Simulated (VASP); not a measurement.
BiClO:

```xyz
6
Lattice="3.8855 0.0000 0.0000 0.0000 3.8855 0.0000 0.0000 0.0000 7.3489" Properties=species:S:1:pos:R:3 pbc="T T T"
Bi    0.0000    1.9428    4.9308
Bi    1.9428    0.0000    2.4181
Cl    1.9428    0.0000    6.2671
Cl    0.0000    1.9428    1.0818
O     1.9428    1.9428    3.6745
O     0.0000    0.0000    3.6745
```

* Program: VASP 6.6.1
* Task: relaxation of cell and atoms
* Functional: PBEsol
* Dispersion: D4
* Potentials or basis: VASP PAW PBE potentials, release 64 (Bi_d, Cl, O)
* Cutoff: 600 eV
* k mesh: 7 × 7 × 4
* Occupations: fermi-dirac, width 0.05 eV
* Spin: no spin polarisation

At the start: pressure -1.7 GPa; volume 18.49 Å³/atom.

**Question.** How do energy, volume and symmetry change on relaxing?

**Answer.** Over 13 steps the energy falls by 3.6 meV/atom and the volume is 17.89 Å³/atom (-3.3 %); space group P4/nmm (No. 129, to 0.05 Å).

Step by step:
```
step  energy change (eV)  largest force (eV/Å)  pressure (GPa)  volume (Å³)
   1              0.0000                0.1403           -1.65       110.95
   2             -0.0099                0.3363            1.02       107.92
   3             -0.0121                0.2780            0.18       108.81
   4             -0.0166                0.0503            0.01       108.46
   5             -0.0168                0.0607           -0.03       108.38
   6             -0.0182                0.0595           -0.06       108.26
   7             -0.0203                0.0560           -0.12       107.95
   8             -0.0187                0.0435           -0.18       107.33
   9             -0.0206                0.0538           -0.14       107.78
  10             -0.0210                0.0466            0.27       107.27
  11             -0.0211                0.0421            0.18       107.37
  12             -0.0215                0.0242            0.10       107.34
  13             -0.0216                0.0133            0.04       107.32
```

Final structure:
```
CELL_PARAMETERS angstrom
3.86842 0.00000 0.00000
0.00000 3.86842 0.00000
0.00000 0.00000 7.17185
ATOMIC_POSITIONS crystal
Bi 0.00000 0.50000 0.67591
Bi 0.50000 0.00000 0.32409
Cl 0.50000 0.00000 0.85612
Cl 0.00000 0.50000 0.14388
O 0.50000 0.50000 0.50000
O 0.00000 0.00000 0.50000
```

The cell as given is a measured one (18.49 Å³/atom); PBEsol+D4 puts the equilibrium volume -3.3 % from it, thermal expansion not counted.

Caveat: the PAW data sets were made with another functional, which shifts forces and pressure a little.

Cost: the PBEsol+D4 cell relaxation behind this (6 atoms in its input) took 13 min of wall time on one MPI rank of AMD EPYC 9R14 (Zen 4). Command: `mpirun -np 1 vasp_std > vasp.out`. The host was shared, so the time is rough.
